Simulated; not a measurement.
# CaSe: a single-point run

The task is a single-point run on CaSe. The structure is shown as the input types it.

Computed with an electronic-structure code (DFT, LDA, all-electron LAPW, scalar-relativistic, unless a step's input says otherwise).

1 further run of the same task is left out (it didn't finish).

**1. The structure to begin with**

It takes space group Fm-3m (No. 225, cubic). Conventional cell: a = 5.940 Å, b = 5.940 Å, c = 5.940 Å, α = 90.00°, β = 90.00°, γ = 90.00°. Ca (site symmetry m-3m) is surrounded by 6 Se at 2.97 Å. Around Se (site symmetry m-3m) lie 6 Ca at 2.97 Å.

Coordinates:

```xyz
2
Lattice="0.0000 2.9702 2.9702 2.9702 0.0000 2.9702 2.9702 2.9702 0.0000" Properties=species:S:1:pos:R:3 pbc="T T T"
Ca    0.0000    0.0000    0.0000
Se    2.9702    2.9702    2.9702
```

**2. Input and run**

The input, input.yaml:

```yaml
crystal:
  lattice:
    - [0.0, 2.9702381052, 2.9702381052]
    - [2.9702381052, 0.0, 2.9702381052]
    - [2.9702381052, 2.9702381052, 0.0]
  atoms:
    - { symbol: Ca, position: [0.0, 0.0, 0.0] }
    - { symbol: Se, position: [0.5, 0.5, 0.5] }
kpoints:
  mp_grid: { grid: [1, 1, 1] }
scf:
  occupations: { method: gaussian, width: 0.2 }
  max_iter: 50
hamiltonian:
  xc: lda
  pseudopotentials: { kind: all_electron, lapw: { basis_error: 0.00025 } }
output:
  forces: true
  stress: true
  eigenvalues: true
```

Run with:

```sh
dft run input.yaml --threads 1 --pin off --max-ram 2048MiB --backend cpu --events-out ev --progress --plain --runs-dir out
```

Q: Will this input give a usable result? If not, why, and what should change?

The program finished normally. It gives a pressure of 31 GPa, which is large; a structure far from rest gives such values too, whatever the setting.

In the input, kpoints.mp_grid.grid is [1, 1, 1]. The zone is sampled at a single point, which suits only large cells or molecules.

To check: set kpoints.mp_grid.grid to [9, 9, 9].

Time and hardware: of two timed runs behind this (inputs of 2 atoms), the shorter needed 1.2 s of wall time and the longer 7.5 s, on one thread of Arm Neoverse V1. The hosts were shared, so the times are rough. The program was a development build.
